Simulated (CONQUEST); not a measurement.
The system is TePd.

```xyz
8
Lattice="4.1521 0.0000 0.0000 0.0000 5.6719 0.0000 0.0000 0.0000 7.1916" Properties=species:S:1:pos:R:3 pbc="T T T"
Te    0.0000    4.2539    2.3972
Te    2.0760    4.2539    5.9930
Te    0.0000    1.4180    4.7944
Te    2.0760    1.4180    1.1986
Pd    0.0000    2.8359    0.0000
Pd    2.0760    2.8359    3.5958
Pd    0.0000    0.0000    0.0000
Pd    2.0760    0.0000    3.5958
```

| Item | Value |
| --- | --- |
| Program | CONQUEST 1.3 |
| Task | single point |
| Functional | PBE |
| Potentials or basis | PseudoDojo NC PBE, DZ, grid cutoff 120 Ha |
| k mesh | 5 × 4 × 3 |
| Occupations | fermi-dirac, width 0.05 eV |
| Spin | no spin polarisation |

On this cell: pressure 7.6 GPa; largest force under 0.003 eV/Å; band gap on the k mesh none (metal or under the smearing width).

The same run follows on a disturbed copy (atoms moved at random, drawn with an rms of 0.05 Å):

```xyz
8
Lattice="4.1521 0.0000 0.0000 0.0000 5.6719 0.0000 0.0000 0.0000 7.1916" Properties=species:S:1:pos:R:3 pbc="T T T"
Te    0.0106    4.2479    2.4072
Te    2.0867    4.2479    6.0030
Te    2.0749    1.3812    1.2063
Te    4.1510    1.3812    4.8021
Pd    0.0169    2.8856    0.0550
Pd    2.0930    2.8856    3.6508
Pd    0.0475    0.0029    7.1428
Pd    2.1236    0.0029    3.5470
```

**Question.** What changes?

**Answer.** The energy (extrapolated to zero smearing) moves by +11.5 meV/atom; pressure 7.9 GPa; largest force 0.734 eV/Å; band gap on the k mesh none (metal or under the smearing width).

Forces on the atoms (eV/Å):
```
Te   0.186  0.085  0.010
Te   0.186  0.085  0.010
Te   0.250  0.412 -0.117
Te   0.250  0.412 -0.117
Pd  -0.128 -0.678 -0.251
Pd  -0.128 -0.678 -0.251
Pd  -0.315  0.176  0.349
Pd  -0.315  0.176  0.349
```

Stress tensor (GPa, compression positive):
```
 7.77 -0.06  0.10
-0.06  7.95  0.02
 0.10  0.02  7.83
```

Caveats: the atomic basis is small; the basis of atomic orbitals isn't converged, which shifts pressures, moduli and gaps; the box holds several primitive cells, so bands are folded and the points are those of the box's own zone (some runs).

Cost: of two timed runs behind this (PBE single point), the shorter needed 59 s of wall time and the longer 64 s, on one thread of Intel Xeon Platinum 8488C (Sapphire Rapids). Launch command: `OMP_NUM_THREADS=1 Conquest`. The hosts were shared with other jobs.
